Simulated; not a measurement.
LiHPd as a strained film

Method: DFT PBEsol, scalar-relativistic, plane waves, PAW. (420 eV cutoff, 16×16×10 k-mesh, Gaussian smearing of 0.10 eV, no spin polarisation)

Reference structure (relaxed):

```
CELL_PARAMETERS angstrom
2.75403 0.00000 0.00000
0.00000 2.75403 0.00000
0.00000 0.00000 3.93753
ATOMIC_POSITIONS crystal
Li 0.50000 0.50000 0.50000
H 0.50000 0.50000 0.00000
Pd 0.00000 0.00000 0.00000
```

The a-b plane is strained alike in both directions, as on a substrate, while c and the atoms relax within the symmetry that the strain leaves. Stress is positive in compression; energies are free energies at the smearing used, per atom. In a metal the modulus and the response of c depend on the k mesh and the smearing, and in simple metals such as Al they can be off by tens of per cent.

| strain (%) | c (Å) | σ in plane (GPa) | ΔE (meV/atom) |
| --- | --- | --- | --- |
| -3.0 | 4.0138 | 11.68 | 20.78 |
| -2.0 | 3.9838 | 7.47 | 9.03 |
| -1.0 | 3.9571 | 3.59 | 2.23 |
| +0.0 | 3.9375 | 0.05 | 0.00 |
| +1.0 | 3.9075 | -2.99 | 1.83 |
| +2.0 | 3.8810 | -5.72 | 7.31 |
| +3.0 | 3.8526 | -8.11 | 15.99 |

Question: Get the biaxial modulus twice, from the stresses and from the energies of the innermost pair.

Answer: From stress: M = −Δσ/Δε = (3.59 − (-2.99)) / 0.020 = 329 GPa. Two in-plane directions each store σε/2, so the energy density is Mε²: M = (mean ΔE)/(V ε²) = 2.03 meV / (9.955 Å³ × 0.010²) × 0.16022 GPa Å³/meV = 327 GPa. The two agree.

Question: How well does Mε², with M from the stresses, predict the outermost points?

Answer: 18.4 meV predicted against 20.8 computed at -3.0 %; 18.4 meV predicted against 16.0 computed at +3.0 %. Compression costs more than stretching, the usual sign of bonds that stiffen as they shorten.

Question: How does c respond, and up to what thickness can a film with 1 % or 2 % misfit stay coherent on a thick substrate?

Answer: c answers with ε_c = −0.63 ε. In an isotropic solid that ratio is 2ν/(1 − ν), so ν = r/(2 + r) = 0.24. A film of thickness h stores Mε²h per area, 32.9 mJ/m² per nm at 1 %. The Matthews–Blakeslee balance for pure edge misfit dislocations, h = b/(8πf(1 + ν)) × (ln(h/b) + 1), with b taken as the in-plane vector a = 2.75 Å, solved by iteration, gives 3.0 nm at f = 1 % and 1.0 nm at 2 %. This is an isotropic estimate in which the moduli cancel; the real Burgers vector, glide system, anisotropy and slow kinetics can shift it by a factor of a few, mostly upward.

Wall time of the runs with 3 atoms in the input, where recorded: PBEsol single point, 5.2 s; PBEsol cell relaxation (6 runs), 27 to 38 s each. They ran on one thread (processor not recorded). Launch command of the longest: `dft run input.yaml --threads 1 --pin off --max-ram 1331MiB --backend cpu --events-out ev --progress --plain --runs-dir out`. Each time covers all that its run computed. The program was a development build.
